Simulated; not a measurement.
**HfPd₂: strain energy, fitted**

HfPd₂, I4/mmm, a = 3.433 Å, c = 8.775 Å. The structure is a Materials Project entry; whether it is the stable form wasn't checked. The program: PBE, PAW, 420 eV, Γ-centred 10×10×4 mesh on 6 atoms, Gaussian smearing 0.10 eV; no spin polarisation. Series: equal strain along all axes, cell held, atoms relaxed; x is the strain in per cent. y is the free energy over the unstrained cell, V0 = 17.238 Å³/atom.

```tsv
x (%)	y (meV/atom)
-2.0	?
-1.0	7.72
0.0	0.00
1.0	7.40
2.0	28.22
```

Q: Fit y = c2 x² + c3 x³ to the other rows, turn c2 into a modulus, and predict the missing energy.

A: Least squares on the rows shown. y = 7.5239 x² − 0.23220 x³. In eV per unit strain² c2 is 75.24; the stiffness is B for this strain (E = 9/2 B V0 ε², shape held): 2 × 75.24 × 160.2 / (9 × 17.238) = 155 GPa. The unstrained cell keeps some stress along the strain, worth a slope of 0.17 meV/atom per %, which the form leaves out. At x = -2.0 the fit asked for gives 31.95 meV/atom. The run gave 32.41 meV/atom, so the fit is 0.46 meV/atom too low, 1.4 % of the span of the series, against an rms of 0.07 meV/atom on the fitted rows. The row lies outside the fitted range. With a term in x⁴ added, a fit to the same known rows (none to spare) predicts 30.78 meV/atom, further off still.

Spin–orbit coupling is left out, which can shift energies with elements as heavy as these.

Wall-clock times with 6 atoms in the input, where recorded: PBE single point, 19 s; PBE relaxation (4 runs), 73 s to 2.1 min each. They ran on one thread (processor not recorded). Each time covers all that its run computed. The program was a development build.
